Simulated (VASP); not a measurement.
# Li2S (Fm-3m) in VASP: settings compared, part 2 of 3

VASP 6.6.1.

## Step 3: Core levels, AM05

File INCAR:

```
PREC     = Accurate       # precision mode
ENCUT    = 520            # plane-wave cutoff, eV
EDIFF    = 1E-6           # SCF threshold, eV
ISMEAR   = -5             # smearing method
SIGMA    = 0.05           # smearing width, eV
LREAL    = F              # projectors in reciprocal space
LASPH    = T              # aspherical terms in the spheres
NELM     = 60             # most SCF steps
ALGO     = Normal         # electronic algorithm
ISIF     = 2              # what is computed and relaxed
LWAVE    = F              # write WAVECAR
LCHARG   = F              # write CHGCAR
GGA      = AM             # functional
ICORELEVEL= 1
```

File KPOINTS:

```
Automatic mesh
0
Gamma
  8 8 8
```

File POSCAR:

```
Li2S
4.0227
    0.000000000000      0.707112138613      0.707112138613
    0.707112138613      0.000000000000      0.707112138613
    0.707112138613      0.707112138613      0.000000000000
S Li
1 2
Direct
    0.0000000000      0.0000000000      0.0000000000
    0.7500000000      0.7500000000      0.7500000000
    0.2500000000      0.2500000000      0.2500000000
```

Potentials or basis: VASP PAW PBE potentials, release 64 (S, Li_sv).

Command:

```console
> cat potpaw_PBE.64/S/POTCAR potpaw_PBE.64/Li_sv/POTCAR > POTCAR
> mpirun -np 1 vasp_std > vasp.out
```

OUTCAR:

```text
PREC = Accurate
   ENCUT = 520
   EDIFF = 1E-6
   ISMEAR = -5
   LREAL = F
   LASPH = T
   NELM = 60
   ISIF = 2
   GGA = AM

 ion  position               nearest neighbor table
   1  0.000  0.000  0.000-   2 2.46   2 2.46   2 2.46   2 2.46   3 2.46   3 2.46   3 2.46   3 2.46

   2  0.750  0.750  0.750-   1 2.46   1 2.46   1 2.46   1 2.46
   3  0.250  0.250  0.250-   1 2.46   1 2.46   1 2.46   1 2.46

  LATTYP: Found a face centered cubic cell.
 ALAT       =     5.6890000000

  Lattice vectors:

 A1 = (   0.0000000000,   2.8445000000,   2.8445000000)
 A2 = (   2.8445000000,   0.0000000000,   2.8445000000)
 A3 = (   2.8445000000,   2.8445000000,   0.0000000000)

Analysis of symmetry for initial positions (statically):
=====================================================================
 Subroutine PRICEL returns:
 Original cell was already a primitive cell.

 Routine SETGRP: Setting up the symmetry group for a
 face centered cubic supercell.

 Subroutine GETGRP returns: Found 48 space group operations
 (whereof 48 operations were pure point group operations)
[... 176 lines left out ...]

 val. band max:        1.5193446985   @ k =   0.0000   0.0000   0.0000
 cond. band min:       4.8506458363   @ k =   0.5000   0.5000   0.0000
 fundamental gap:      3.3313011377
 Fermi energy:         1.6023192741

 k-point     1 :       0.0000    0.0000    0.0000
  band No.  band energies     occupation
      1     -41.7876      2.00000
      2     -41.7403      2.00000
      3      -9.4748      2.00000
      4       1.5193      2.00000
      5       1.5193      2.00000
      6       1.5193      2.00000
      7       5.7947      0.00000
      8       7.7156      0.00000
      9       7.7156      0.00000
     10       7.7156      0.00000
[... 274 lines left out ...]
 k-point    23 :       0.5000    0.2500    0.1250
  band No.  band energies     occupation

------------------------ aborting loop because EDIFF is reached ----------------------------------------

  FORCE on cell =-STRESS in cart. coord.  units (eV):
  Direction    XX          YY          ZZ          XY          YZ          ZX
  --------------------------------------------------------------------------------------
  -------------------------------------------------------------------------------------
  Total       -0.0340174     -0.0340174     -0.0340174      0.0000000      0.0000000      0.0000000
  in kB       -1.1840319     -1.1840319     -1.1840319      0.0000000      0.0000000      0.0000000
  external PRESSURE =      -1.1840319 kB  Pullay stress =       0.0000000 kB

 VOLUME and BASIS-vectors are now :
 -----------------------------------------------------------------------------
  energy-cutoff  :      520.00
  volume of cell :       46.03
      direct lattice vectors                 reciprocal lattice vectors
     0.000000000  2.844500000  2.844500000    -0.175777817  0.175777817  0.175777817
     2.844500000  0.000000000  2.844500000     0.175777817 -0.175777817  0.175777817
     2.844500000  2.844500000  0.000000000     0.175777817  0.175777817 -0.175777817

 POSITION                                       TOTAL-FORCE (eV/Angst)
 -----------------------------------------------------------------------------------
      0.00000      0.00000      0.00000        -0.000000      0.000000      0.000000
      4.26675      4.26675      4.26675         0.000000      0.000000      0.000000
      1.42225      1.42225      1.42225        -0.000000     -0.000000     -0.000000
 -----------------------------------------------------------------------------------
    total drift:                                0.000000     -0.000000      0.000000

  FREE ENERGIE OF THE ION-ELECTRON SYSTEM (eV)
  ---------------------------------------------------
  free  energy   TOTEN  =       -11.9244793796 eV

  energy  without entropy=      -11.9244793796  energy(sigma->0) =      -11.92447938
```

OSZICAR:

```text
N       E                     dE             d eps       ncg     rms          rms(c)
DAV:   1     0.382622025527E+02    0.38262E+02   -0.56469E+03   580   0.115E+03
DAV:   2    -0.664129300375E+01   -0.44903E+02   -0.43914E+02   774   0.198E+02
DAV:   3    -0.118893065135E+02   -0.52480E+01   -0.52330E+01   950   0.550E+01
DAV:   4    -0.121864497232E+02   -0.29714E+00   -0.29669E+00   914   0.131E+01
DAV:   5    -0.121905073558E+02   -0.40576E-02   -0.40573E-02   880   0.165E+00    0.372E+00
DAV:   6    -0.119212836675E+02    0.26922E+00   -0.59180E-01   636   0.357E+00    0.273E+00
DAV:   7    -0.119107576586E+02    0.10526E-01   -0.18370E-01   844   0.224E+00    0.153E+00
DAV:   8    -0.119238982303E+02   -0.13141E-01   -0.39324E-02   756   0.142E+00    0.472E-01
DAV:   9    -0.119234572684E+02    0.44096E-03   -0.25558E-03   796   0.322E-01    0.213E-01
DAV:  10    -0.119244861401E+02   -0.10289E-02   -0.27976E-03   624   0.332E-01    0.168E-01
DAV:  11    -0.119244688544E+02    0.17286E-04   -0.11478E-04   720   0.907E-02    0.526E-02
DAV:  12    -0.119244793043E+02   -0.10450E-04   -0.39889E-05   646   0.462E-02    0.814E-03
DAV:  13    -0.119244793796E+02   -0.75309E-07   -0.31041E-06   902   0.144E-02
   1 F= -.11924479E+02 E0= -.11924479E+02  d E =0.000000E+00
```

stdout:

```text
POSCAR found type information on POSCAR S Li
 POSCAR found :  2 types and       3 ions
 scaLAPACK will be used
 -----------------------------------------------------------------------------
|                                                                             |
|                                                                             |
|     You enforced a specific xc type in the INCAR file but a different       |
|     I HOPE YOU KNOW WHAT YOU ARE DOING!                                     |
|                                                                             |
 -----------------------------------------------------------------------------

 LDA part: xc-table for (Slater+PW92), standard interpolation
 POSCAR, INCAR and KPOINTS ok, starting setup
 FFT: planning ... GRIDC
 FFT: planning ... GRID_SOFT
 FFT: planning ... GRID
 WAVECAR not read
 entering main loop
```

Run time: 9.5 s. Hardware: 1 thread of AMD EPYC 9R45 (Zen 5), shared host; peak memory 0.13 GiB.

Results:

- Free energy: -11.9245 eV
- Band gap on the k mesh: 3.33 eV, indirect (least direct gap 4.28 eV)

Caveat: the cutoff is under 1.25 times the usual one of these potentials, so pressure, stress and relaxed cells hold a basis-set (Pulay) error; the PAW data sets were made with another functional, which shifts forces and pressure a little.

## Step 4: Band structure, PBEsol

File run.py:

```python
from ase.calculators.vasp import Vasp
from ase.dft.bandgap import bandgap
from ase.io import read

atoms = read('Li2S.cif')
calc = Vasp(
    directory='calc',
    xc='pbesol',
    pp='PBE',
    setups='recommended',
    prec='Accurate',
    encut=520,
    ediff=1e-07,
    ismear=-1,
    sigma=0.1,
    lreal=False,
    lasph=True,
    nelm=80,
    algo='Normal',
    isif=2,
    lwave=False,
    lcharg=True,
    kpts=[8, 8, 8],
    gamma=True,
)
atoms.calc = calc

print('energy (eV):', atoms.get_potential_energy())
print('free energy (eV):', atoms.get_potential_energy(force_consistent=True))
efermi = calc.get_fermi_level()
print('Fermi level (eV):', efermi)
path = atoms.cell.bandpath(npoints=40, eps=1e-4)
print('path:', path.path)
calc.set(kpts=path.kpts, reciprocal=True, icharg=11, isym=0, lcharg=False)
calc.calculate(atoms)
print('gap on the path (eV):', bandgap(calc, efermi=efermi)[0])
print('direct gap on the path (eV):', bandgap(calc, efermi=efermi, direct=True)[0])
```

File Li2S.cif:

```cif
data_Li2S
_cell_length_a 4.02273048
_cell_length_b 4.02273048
_cell_length_c 4.02273048
_cell_angle_alpha 60.00000000
_cell_angle_beta 60.00000000
_cell_angle_gamma 60.00000000
_space_group_name_H-M_alt 'P1'
_space_group_name_Hall 'P 1'
_space_group_IT_number 1
loop_
_space_group_symop_operation_xyz
'x,y,z'
loop_
_atom_site_label
_atom_site_type_symbol
_atom_site_symmetry_multiplicity
_atom_site_Wyckoff_symbol
_atom_site_fract_x
_atom_site_fract_y
_atom_site_fract_z
_atom_site_occupancy
S1 S 1 a 0.0000000000 0.0000000000 0.0000000000 1
Li1 Li 1 a 0.7500000000 0.7500000000 0.7500000000 1
Li2 Li 1 a 0.2500000000 0.2500000000 0.2500000000 1
```

Command:

```console
> python run.py
```

Run time: 16 s. Hardware: 1 thread of AMD EPYC 9R45 (Zen 5), shared host; peak memory 0.12 GiB.

Results (log left out):

```
Band gap along the path : 3.22 eV, indirect (least direct gap 4.13 eV)
```

Levels at the corners of the path, in eV from the Fermi level:
| point | band 3 | band 4 | band 5 | band 6 | band 7 | band 8 | band 9 | band 10 |
| --- | --- | --- | --- | --- | --- | --- | --- | --- |
| Γ | -12.73 | -1.69 | -1.69 | -1.69 | 2.44 | 4.46 | 4.46 | 4.46 |
| X | -12.16 | -3.90 | -3.15 | -3.15 | 1.52 | 5.35 | 9.31 | 9.31 |
| W | -12.14 | -3.55 | -3.55 | -3.51 | 3.65 | 5.49 | 7.17 | 7.17 |
| K | -12.16 | -3.82 | -3.70 | -2.87 | 2.75 | 6.30 | 7.68 | 7.80 |
| Γ | -12.73 | -1.69 | -1.69 | -1.69 | 2.44 | 4.46 | 4.46 | 4.46 |
| L | -12.28 | -4.63 | -2.21 | -2.21 | 4.34 | 4.79 | 4.79 | 6.56 |
| U | -12.16 | -3.82 | -3.70 | -2.87 | 2.75 | 6.30 | 7.68 | 7.80 |
| W | -12.14 | -3.55 | -3.55 | -3.51 | 3.65 | 5.49 | 7.17 | 7.17 |
| L | -12.28 | -4.63 | -2.21 | -2.21 | 4.34 | 4.79 | 4.79 | 6.56 |
| K | -12.16 | -3.82 | -3.70 | -2.87 | 2.75 | 6.30 | 7.68 | 7.80 |
| U | -12.16 | -3.82 | -3.70 | -2.87 | 2.75 | 6.30 | 7.68 | 7.80 |
| X | -12.16 | -3.90 | -3.15 | -3.15 | 1.52 | 5.35 | 9.31 | 9.31 |

Caveat: the cutoff is under 1.25 times the usual one of these potentials, so pressure, stress and relaxed cells hold a basis-set (Pulay) error; the log is that of the step along the path at fixed density, whose energy, stress, charges and moments have no meaning; the PAW data sets were made with another functional, which shifts forces and pressure a little.

## Step 5: Dielectric tensor, vdW-DF-cx (atoms moved at random, drawn with an rms of 0.15 Å)

File INCAR:

```
SYSTEM = Li2S
AGGAC = 0.0
ALGO = Fast
EDIFF = 1E-8
ENCUT = 550
GGA = CX
ISIF = 2
ISMEAR = 0
LASPH = .TRUE.
LCHARG = .FALSE.
LEPSILON = .TRUE.
LREAL = .FALSE.
LUSE_VDW = .TRUE.
LWAVE = .FALSE.
NELM = 100
PREC = Accurate
SIGMA = 0.5
```

File KPOINTS:

```
k-points
0
G
  8 8 8
  0 0 0
```

File POSCAR:

```
Li2S
1.0
    0.0000000000      2.8445000000      2.8445000000
    2.8445000000      0.0000000000      2.8445000000
    2.8445000000      2.8445000000      0.0000000000
S Li
1 2
Direct
    0.0228610000     -0.0395150000      0.0208170000
    0.7714430000      0.7871830000      0.7106700000
    0.2633350000      0.2249070000      0.2873720000
```

Potentials or basis: VASP PAW PBE potentials, release 64 (S_GW, Li_GW).

Command:

```console
> cat potpaw_PBE.64/S_GW/POTCAR potpaw_PBE.64/Li_GW/POTCAR > POTCAR
> mpirun -np 1 vasp_std > vasp.out
```

OUTCAR:

```text
SYSTEM = Li2S
   EDIFF = 1E-8
   ENCUT = 550
   GGA = CX
   ISIF = 2
   ISMEAR = 0
   LASPH = .TRUE.
   LEPSILON = .TRUE.
   LREAL = .FALSE.
   NELM = 100
   PREC = Accurate

 ion  position               nearest neighbor table
   1  0.023  0.960  0.021-   2 2.27   3 2.41   3 2.42   2 2.43   2 2.47   3 2.50   3 2.53   2 2.72

   2  0.771  0.787  0.711-   1 2.27   1 2.43   1 2.47   3 2.65   3 2.66   1 2.72   3 2.82   3 2.90
                             3 3.05   3 3.05
   3  0.263  0.225  0.287-   1 2.41   1 2.42   1 2.50   1 2.53   2 2.65   2 2.66   2 2.82   2 2.90
                             2 3.05   2 3.05

  LATTYP: Found a face centered cubic cell.
 ALAT       =     5.6890000000

  Lattice vectors:
[... 530 lines left out ...]
     0.00536  0.00439 -0.01183
     0.00585 -0.01184  0.06712

 MACROSCOPIC STATIC DIELECTRIC TENSOR (including local field effects in DFT)
 ------------------------------------------------------
           3.838631    -0.040643     0.039657
          -0.040510     3.847311     0.005701
           0.039739     0.005625     3.855862
 ------------------------------------------------------

 PIEZOELECTRIC TENSOR (including local field effects)  for field in x, y, z        (e  Angst)
          XX          YY          ZZ          XY          YZ          ZX
  --------------------------------------------------------------------------------
  x     0.09674    -0.00873    -0.00907    -0.04029     0.02119     0.06016
  y    -0.01122    -0.13100    -0.00557     0.01620     0.05513     0.01665
  z     0.01643     0.01260     0.19285     0.01540    -0.03400     0.01682

 PIEZOELECTRIC TENSOR (including local field effects)  for field in x, y, z        (C/m^2)
          XX          YY          ZZ          XY          YZ          ZX
  --------------------------------------------------------------------------------
  x     0.03367    -0.00304    -0.00316    -0.01402     0.00738     0.02094
  y    -0.00390    -0.04560    -0.00194     0.00564     0.01919     0.00579
  z     0.00572     0.00439     0.06712     0.00536    -0.01184     0.00586

 BORN EFFECTIVE CHARGES (including local field effects) (in |e|, cummulative output)
 ---------------------------------------------------------------------------------
 ion    1
    1    -1.87368    -0.02501     0.02468
    2    -0.02497    -1.87367     0.00426
    3     0.02508     0.00400    -1.87381
 ion    2
    1     0.93834     0.02553    -0.02165
    2     0.02540     0.93876     0.00369
    3    -0.02148     0.00399     0.93899
 ion    3
    1     0.93534    -0.00052    -0.00303
    2    -0.00043     0.93491    -0.00795
    3    -0.00360    -0.00799     0.93482
```

OSZICAR:

```text
N       E                     dE             d eps       ncg     rms          rms(c)
DAV:   1     0.169223093868E+02    0.16922E+02   -0.32494E+03  4160   0.825E+02
DAV:   2    -0.898222332484E+01   -0.25905E+02   -0.24778E+02  5968   0.938E+01
DAV:   3    -0.997445502414E+01   -0.99223E+00   -0.99223E+00  5328   0.244E+01
DAV:   4    -0.998400160685E+01   -0.95466E-02   -0.95466E-02  7248   0.270E+00
[... 12 lines left out ...]
RMM:   9    -0.413249791621E+00    0.15242E-04   -0.37384E-07  8535   0.512E-03    0.304E-04
RMM:  10    -0.413250164638E+00   -0.37302E-06   -0.35407E-08  8581   0.146E-03    0.133E-04
RMM:  11    -0.413244485431E+00    0.56792E-05   -0.91343E-09  7973   0.747E-04    0.290E-05
RMM:  12    -0.413242764030E+00    0.17214E-05   -0.43188E-10  9283   0.246E-04    0.130E-05
RMM:  13    -0.413243110227E+00   -0.34620E-06   -0.64847E-09  5963   0.604E-05    0.440E-06
```

stdout:

```text
POSCAR found type information on POSCAR S Li
 POSCAR found :  2 types and       3 ions
 scaLAPACK will be used
 -----------------------------------------------------------------------------
|                                                                             |
[... 42 lines left out ...]
 dielectric tensor                  component  3 :     0.023     0.001     4.283
 Linear response to external field, progress :
  Direction:   1
 dielectric tensor                  component  1 :     3.839    -0.041     0.040
 Linear response to external field, progress :
  Direction:   2
 dielectric tensor                  component  2 :    -0.041     3.847     0.006
 Linear response to external field, progress :
  Direction:   3
 dielectric tensor                  component  3 :     0.040     0.006     3.856
 Born effective charges drift removed
```

Run time: 14 min. Hardware: 1 thread of AMD EPYC 9R45 (Zen 5), shared host; peak memory 0.66 GiB.

These settings aren't checked as converged (typed here: ISMEAR = 0; SIGMA = 0.5): the numbers below hold their error.

Results:

- Band gap on the k mesh: 3.17 eV, indirect (least direct gap 4.10 eV)
- Electronic dielectric tensor (diagonal): 3.84, 3.85, 3.86
- Born charges (mean of the diagonal): S -1.87; Li +0.94 e

Caveat: the PAW data sets were made with another functional, which shifts forces and pressure a little.

[end of part 2 of 3]
